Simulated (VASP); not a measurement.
# Ti3Pt5 (Ibam) in VASP: single point with PBE

Aim: the single point of Ti3Pt5 with PBE.

All numbers are computed with VASP 6.6.1; they aren't measurements. Logs are shortened: lines on timing, memory, paths and dates and some standing lists are left out, and cuts for length are marked.

## Step 1: The crystal as given

The structure is orthorhombic, space group Ibam (No. 72). The conventional cell has a = 5.453 Å, b = 10.995 Å, c = 8.224 Å, α = 90.00°, β = 90.00°, γ = 90.00°. Ti (site symmetry m) is surrounded by 10 Pt at 2.65 to 2.84 Å. Around Ti (site symmetry 222) lie 8 Pt at 2.62 to 2.73 Å. Pt (site symmetry m) has 6 Ti at 2.62 to 2.78 Å and 4 Pt at 2.81 to 2.83 Å as nearest neighbours. Pt (site symmetry 2) has 5 Ti at 2.65 to 2.81 Å and 5 Pt at 2.73 to 2.83 Å as nearest neighbours. Pt (site symmetry 222) has 6 Ti at 2.73 to 2.84 Å and 6 Pt at 2.83 Å as nearest neighbours.

The cell comes from a database or a generator and needn't be the stable form of this composition.

## Step 2: Single point, PBE

INCAR reads:

```
ALGO = Fast
EDIFF = 1E-7
ENCUT = 520
GGA = PE
ISIF = 2
ISMEAR = 0
LASPH = True
LCHARG = True
LELF = True
LREAL = Auto
LVHAR = True
LWAVE = False
NBANDS = 100
NELM = 100
PREC = Accurate
SIGMA = 0.1
```

KPOINTS reads:

```
k-points
0
Gamma
  4 4 4
```

POSCAR reads:

```
Ti3Pt5
1.0
   -2.7267000000      5.4974590000      4.1120750000
    2.7267000000     -5.4974590000      4.1120750000
    2.7267000000      5.4974590000     -4.1120750000
Ti Pt
6 10
Direct
    0.1453400000      0.2917790000      0.4371190000
    0.3546600000      0.7917790000      0.1464400000
    0.8546600000      0.7082210000      0.5628810000
    0.6453400000      0.2082210000      0.8535600000
    0.2500000000      0.2500000000      0.0000000000
    0.7500000000      0.7500000000      0.0000000000
    0.6029600000      0.7114890000      0.3144490000
    0.8970400000      0.2114890000      0.1085290000
    0.3970400000      0.2885110000      0.6855510000
    0.1029600000      0.7885110000      0.8914710000
    0.4928470000      0.2500000000      0.2428470000
    0.0071530000      0.2500000000      0.7571530000
    0.5071530000      0.7500000000      0.7571530000
    0.9928470000      0.7500000000      0.2428470000
    0.7500000000      0.2500000000      0.5000000000
    0.2500000000      0.7500000000      0.5000000000
```

Potentials or basis: VASP PAW PBE potentials, release 64 (Ti_sv, Pt).

The run is started by

```
$ cat potpaw_PBE.64/Ti_sv/POTCAR potpaw_PBE.64/Pt/POTCAR > POTCAR
$ mpirun -np 1 vasp_std > vasp.out
```

OUTCAR:

```text
EDIFF = 1E-7
   ENCUT = 520
   GGA = PE
   ISIF = 2
   ISMEAR = 0
   LASPH = True
   LREAL = Auto
   NELM = 100
   PREC = Accurate

 ion  position               nearest neighbor table
   1  0.145  0.292  0.437-  12 2.65  13 2.65  10 2.75   8 2.76   9 2.77  10 2.78  14 2.81  11 2.81
                            15 2.84  16 2.84
   2  0.355  0.792  0.146-  14 2.65  11 2.65   9 2.75   7 2.76  10 2.77   9 2.78  12 2.81  13 2.81
                            16 2.84  15 2.84
   3  0.855  0.708  0.563-  14 2.65  11 2.65   8 2.75  10 2.76   7 2.77   8 2.78  12 2.81  13 2.81
                            16 2.84  15 2.84
   4  0.645  0.208  0.854-  12 2.65  13 2.65   7 2.75   9 2.76   8 2.77   7 2.78  14 2.81  11 2.81
                            15 2.84  16 2.84
   5  0.250  0.250  0.000-   7 2.62   8 2.62   9 2.62  10 2.62  11 2.67  12 2.67  16 2.73  16 2.73
[... 9 lines left out ...]
  10  0.103  0.789  0.891-   5 2.62   6 2.62   1 2.75   3 2.76   2 2.77   1 2.78  11 2.81  14 2.81
                            15 2.83  16 2.83  12 3.09  13 3.09   8 3.23
  11  0.493  0.250  0.243-   3 2.65   2 2.65   5 2.67  13 2.73  13 2.73   1 2.81   4 2.81  10 2.81
                             7 2.81  15 2.83   9 3.09   8 3.09
  12  0.007  0.250  0.757-   4 2.65   1 2.65   5 2.67  14 2.73  14 2.73   3 2.81   2 2.81   9 2.81
                             8 2.81  15 2.83   7 3.09  10 3.09
  13  0.507  0.750  0.757-   1 2.65   4 2.65   6 2.67  11 2.73  11 2.73   3 2.81   2 2.81   8 2.81
                             9 2.81  16 2.83  10 3.09   7 3.09
  14  0.993  0.750  0.243-   2 2.65   3 2.65   6 2.67  12 2.73  12 2.73   1 2.81   4 2.81   7 2.81
                            10 2.81  16 2.83   8 3.09   9 3.09
  15  0.750  0.250  0.500-   6 2.73   6 2.73   7 2.83  10 2.83   8 2.83   9 2.83  11 2.83  12 2.83
                             4 2.84   2 2.84   1 2.84   3 2.84
  16  0.250  0.750  0.500-   5 2.73   5 2.73   8 2.83   9 2.83   7 2.83  10 2.83  13 2.83  14 2.83
                             2 2.84   4 2.84   3 2.84   1 2.84

  LATTYP: Found a body centered orthorhombic cell.
 ALAT       =     5.4534000000
 B/A-ratio  =     1.5080775296
 C/A-ratio  =     2.0161583599

  Lattice vectors:

 A1 = (   2.7267000000,  -5.4974590000,  -4.1120750000)
 A2 = (  -2.7267000000,  -5.4974590000,   4.1120750000)
 A3 = (  -2.7267000000,   5.4974590000,  -4.1120750000)

Analysis of symmetry for initial positions (statically):
=====================================================================
 Subroutine PRICEL returns:
 Original cell was already a primitive cell.

 Routine SETGRP: Setting up the symmetry group for a
 body centered orthorhombic supercell.

 Subroutine GETGRP returns: Found  8 space group operations
 (whereof  4 operations were pure point group operations)
 out of a pool of  8 trial point group operations.

The static configuration has the point symmetry C_2h.
 The point group associated with its full space group is D_2h.

Analysis of symmetry for dynamics (positions and initial velocities):
=====================================================================
 Subroutine PRICEL returns:
 Original cell was already a primitive cell.

 Routine SETGRP: Setting up the symmetry group for a
 body centered orthorhombic supercell.

 Subroutine GETGRP returns: Found  8 space group operations
 (whereof  4 operations were pure point group operations)
 out of a pool of  8 trial point group operations.

The dynamic configuration has the point symmetry C_2h.
 The point group associated with its full space group is D_2h.

 Subroutine INISYM returns: Found  8 space group operations
 (whereof  4 operations are pure point group operations),
 and found     1 'primitive' translations

----------------------------------------------------------------------------------------

                                     Primitive cell

  volume of cell :     246.5587

  direct lattice vectors                    reciprocal lattice vectors
    -2.726700000  5.497459000  4.112075000     0.000000000  0.090951110  0.121593113
     2.726700000 -5.497459000  4.112075000     0.183371841  0.000000000  0.121593113
     2.726700000  5.497459000 -4.112075000     0.183371841  0.090951110  0.000000000

  length of vectors
     7.386887650  7.386887650  7.386887650     0.151845282  0.220022993  0.204688389

  position of ions in fractional coordinates (direct lattice)
     0.145340000  0.291779000  0.437119000
     0.354660000  0.791779000  0.146440000
     0.854660000  0.708221000  0.562881000
     0.645340000  0.208221000  0.853560000
     0.250000000  0.250000000  0.000000000
     0.750000000  0.750000000  0.000000000
[... 8 lines left out ...]
     0.750000000  0.250000000  0.500000000
     0.250000000  0.750000000  0.500000000

  ion indices of the primitive-cell ions
   primitive index   ion index
                 1           1
                 2           2
                 3           3
                 4           4
                 5           5
                 6           6
[... 8 lines left out ...]
                15          15
                16          16

----------------------------------------------------------------------------------------

 KPOINTS: k-points

Automatic generation of k-mesh.
 Grid dimensions read from file:
 generate k-points for:    4    4    4

 Generating k-lattice:

  Cartesian coordinates                     Fractional coordinates (reciprocal lattice)
     0.000000000  0.022737778  0.030398278     0.250000000  0.000000000  0.000000000
     0.045842960  0.000000000  0.030398278     0.000000000  0.250000000 -0.000000000
     0.045842960  0.022737778  0.000000000     0.000000000 -0.000000000  0.250000000

  Length of vectors
     0.037961320  0.055005748  0.051172097

  Shift w.r.t. Gamma in fractional coordinates (k-lattice)
     0.000000000  0.000000000  0.000000000

 Subroutine IBZKPT returns following result:
 ===========================================

 Found     18 irreducible k-points:

 Following reciprocal coordinates:
            Coordinates               Weight
  0.000000  0.000000  0.000000      1.000000
  0.250000  0.000000  0.000000      4.000000
  0.500000  0.000000  0.000000      2.000000
  0.000000  0.250000  0.000000      4.000000
  0.250000  0.250000  0.000000      8.000000
  0.500000  0.250000  0.000000      8.000000
[... 10 lines left out ...]
 -0.250000 -0.250000  0.250000      2.000000
  0.500000  0.500000  0.500000      1.000000
   k-points           NKPTS =     18   k-points in BZ     NKDIM =     18   number of bands    NBANDS=    100
   number of dos      NEDOS =    301   number of ions     NIONS =     16
   total plane-waves  NPLWV = 175616
   dimension x,y,z NGX =    56 NGY =   56 NGZ =   56
   dimension x,y,z NGXF=   112 NGYF=  112 NGZF=  112
   ions per type =               6  10
   NGX,Y,Z   is equivalent  to a cutoff of  12.60, 12.60, 12.60 a.u.
   NGXF,Y,Z  is equivalent  to a cutoff of  25.21, 25.21, 25.21 a.u.
 SYSTEM =  unknown system
   PREC   = accura    normal or accurate (medium, high low for compatibility)
   ISTART =      0    job   : 0-new  1-cont  2-samecut
   ICHARG =      2    charge: 1-file 2-atom 10-const
   ISPIN  =      1    spin polarized calculation?
   LNONCOLLINEAR =      F non collinear calculations
   LSORBIT =      F    spin-orbit coupling
   LASPH  =      T    aspherical Exc in radial PAW
   ENCUT  =  520.0 eV  38.22 Ry    6.18 a.u.  13.73 13.73 13.73*2*pi/ulx,y,z
   NELM   =    100;   NELMIN=  2; NELMDL= -5     # of ELM steps
   EDIFF  = 0.1E-06   stopping-criterion for ELM
   LREAL  =      T    real-space projection
   EDIFFG = 0.1E-05   stopping-criterion for IOM
   NSW    =      0    number of steps for IOM
   IBRION =     -1    ionic relax: 0-MD 1-quasi-New 2-CG
   NFREE  =      0    steps in history (QN), initial steepest desc. (CG)
   ISIF   =      2    stress and relaxation
   ISYM   =      2    0-nonsym 1-usesym 2-fastsym
   POTIM  = 0.5000    time-step for ionic-motion
   TEBEG  =    0.0;   TEEND  =   0.0 temperature during run
   PSTRESS=    0.0 pullay stress
   NELECT =     172.0000    total number of electrons
   NUPDOWN=      -1.0000    fix difference up-down
   EMIN   =  10.00;   EMAX   =-10.00  energy-range for DOS
   EFERMI =   0.00;   METHOD = LEGACY
   ISMEAR =     0;   SIGMA  =   0.10  broadening in eV -4-tet -1-fermi 0-gaus
   EFERMI_NEDOS =   21; number of points for ismear=-14 and -15
   IALGO  =     68    algorithm
   IMIX   =      4    mixing-type and parameters
     AMIX     =   0.40;   BMIX     =  1.00
     AMIX_MAG =   1.60;   BMIX_MAG =  1.00
  volume/ion in A,a.u.               =      15.41       103.99
  Fermi-wavevector in a.u.,A,eV,Ry     =   1.451925  2.743740 28.682255  2.108086
  Thomas-Fermi vector in A             =   2.569366
   LORBIT       =      0    0 simple, 1 ext, 2 COOP (PROOUT), +10 PAW based schemes
   GGA     = PE    functional components
   LHFCALC =     F    Hartree Fock is set to
   AEXX    =    0.0000 exact exchange contribution
   IVDW    =     0    specifies the selected vdW correction
   LEPSILON=     F    determine dielectric tensor
   LRPA    =     F    only Hartree local field effects (RPA)
 non-spin polarized calculation
 RMM-DIIS sequential band-by-band and
 Gauss-broadening in eV      SIGMA  =   0.10
  energy-cutoff  :      520.00
  volume of cell :      246.56
 maximum number of plane-waves:      6661
 NGX is ok and might be reduce to    56
   NGX = 27   NGY = 27   NGZ = 27

 number of electron     171.9999995 magnetization

 Free energy of the ion-electron system (eV)
  ---------------------------------------------------
  ext. energy  EPLUGINS =         0.00000000
  ---------------------------------------------------
  free energy    TOTEN  =      -123.12454127 eV

  energy without entropy =     -123.07669966  energy(sigma->0) =     -123.10062047

 E-fermi :  10.6896     XC(G=0): -12.8766

 val. band max:       10.6780941236   @ k =  -0.2500   0.2500   0.2500
 cond. band min:      10.6928176264   @ k =   0.2500   0.2500   0.0000
 fundamental gap:      0.0147235028
 Fermi energy:        10.6895621862

 k-point     1 :       0.0000    0.0000    0.0000
  band No.  band energies     occupation
      1     -46.7530      2.00000
      2     -46.7489      2.00000
      3     -46.7467      2.00000
      4     -46.7467      2.00000
      5     -46.6534      2.00000
      6     -46.6513      2.00000
[... 1807 lines left out ...]
     97      12.2292      0.00000
     98      12.3285      0.00000
 [bands above 98 left out]

------------------------ aborting loop because EDIFF is reached ----------------------------------------

  FORCE on cell =-STRESS in cart. coord.  units (eV):
  Direction    XX          YY          ZZ          XY          YZ          ZX
  --------------------------------------------------------------------------------------
  -------------------------------------------------------------------------------------
  Total        5.1420084      5.2842577      5.4892722      0.0000000      0.0000000      0.0000000
  in kB       33.4135781     34.3379370     35.6701533      0.0000000      0.0000000      0.0000000
  external PRESSURE =      34.4738895 kB  Pullay stress =       0.0000000 kB

 VOLUME and BASIS-vectors are now :
 -----------------------------------------------------------------------------
  energy-cutoff  :      520.00
  volume of cell :      246.56
      direct lattice vectors                 reciprocal lattice vectors
    -2.726700000  5.497459000  4.112075000     0.000000000  0.090951110  0.121593113
     2.726700000 -5.497459000  4.112075000     0.183371841  0.000000000  0.121593113
     2.726700000  5.497459000 -4.112075000     0.183371841  0.090951110  0.000000000

 POSITION                                       TOTAL-FORCE (eV/Angst)
 -----------------------------------------------------------------------------------
      1.59119      1.59800     -0.00000        -0.072301     -0.053794     -0.000000
      1.59119     -1.59800      4.11207        -0.072301      0.053794     -0.000000
      1.13551      3.89946      4.11208         0.072301      0.053794      0.000000
      1.13551      7.09545      0.00000         0.072301     -0.053794      0.000000
      0.00000      0.00000      2.05604        -0.000000     -0.000000      0.000000
      0.00000      0.00000      6.16811        -0.000000     -0.000000      0.000000
[... 8 lines left out ...]
      0.00000      5.49746      2.05604        -0.000000     -0.000000      0.000000
      2.72670     -0.00000      2.05604        -0.000000     -0.000000      0.000000
 -----------------------------------------------------------------------------------
    total drift:                               -0.000000      0.000000      0.000000

  FREE ENERGIE OF THE ION-ELECTRON SYSTEM (eV)
  ---------------------------------------------------
  free  energy   TOTEN  =      -123.1245412722 eV

  energy  without entropy=     -123.0766996578  energy(sigma->0) =     -123.10062047
```

Run time: 38 min. Hardware: 1 thread of Intel Xeon 6975P-C (Granite Rapids), shared host; peak memory 0.6 GiB.

Results:

```yaml
Free_energy: -123.1245 eV
Pressure: 3.4 GPa
Largest_force: 0.090 eV/Å
Band_gap_on_the_k_mesh: none (metal or under the smearing width)
```

Forces on the atoms (eV/Å):
```
Ti  -0.072 -0.054  0.000
Ti  -0.072  0.054  0.000
Ti   0.072  0.054  0.000
Ti   0.072 -0.054  0.000
Ti   0.000  0.000  0.000
Ti   0.000  0.000  0.000
Pt   0.060  0.053  0.000
Pt   0.060 -0.053  0.000
Pt  -0.060 -0.053  0.000
Pt  -0.060  0.053  0.000
Pt   0.000  0.027  0.000
Pt   0.000 -0.027  0.000
Pt   0.000 -0.027  0.000
Pt   0.000  0.027  0.000
Pt   0.000  0.000  0.000
Pt   0.000  0.000  0.000
```

Stress tensor (GPa, compression positive):
```
3.34 0.00 0.00
0.00 3.43 0.00
0.00 0.00 3.57
```

Spin-orbit coupling is left out, which matters for the levels of Pt.
